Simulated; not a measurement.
# LiGa

```xyz
4
Lattice="0.0000 3.0845 3.0845 3.0845 0.0000 3.0845 3.0845 3.0845 0.0000" Properties=species:S:1:pos:R:3 pbc="T T T"
Li    0.0000    0.0000    0.0000
Li    1.5422    1.5422    1.5422
Ga    3.0845    3.0845    3.0845
Ga    4.6267    4.6267    4.6267
```

Atom numbers follow the list: Li1, Li2, Ga3, Ga4.

The cell is COD entry 1540165, as deposited and not checked against the literature; nothing was relaxed.

All numbers are computed: DFT, PBE, all-electron LAPW, scalar-relativistic; DFT, PBE, PAW with the program's default frozen-core files, scalar-relativistic.

For LAPW: a Γ-centred 12×12×12 k mesh, Fermi–Dirac smearing of 0.05 eV, basis error target 1 meV/atom, no spin polarisation. PAW takes a cutoff of 420 eV at this cell. The runs share mesh, smearing and spin set-up. Values come from LAPW unless marked.

```yaml
Pressure_at_this_cell: 19.2 kbar
Band_gap: "none: bands cross the Fermi level, a metal"
Density_of_states_at_the_Fermi_level_0.2_eV_bin: 0.32 states/eV per cell
Löwdin_charges_with_0.11_e_of_the_cell_spilling_out_of_the_atomic_basis_so_their_sizes_and_signs_hang_on_that_basis: Li1 0.75, Ga3 -0.70 e
Bader_charges_from_the_PAW_run: Li1 +0.83, Ga3 -0.83 e
Volume_per_atom: 99.0 bohr³
```

Of two timed runs behind this (inputs of 4 atoms), the shorter needed 31 s of wall time and the longer 37 s, on one thread (processor not recorded). The program was a development build.
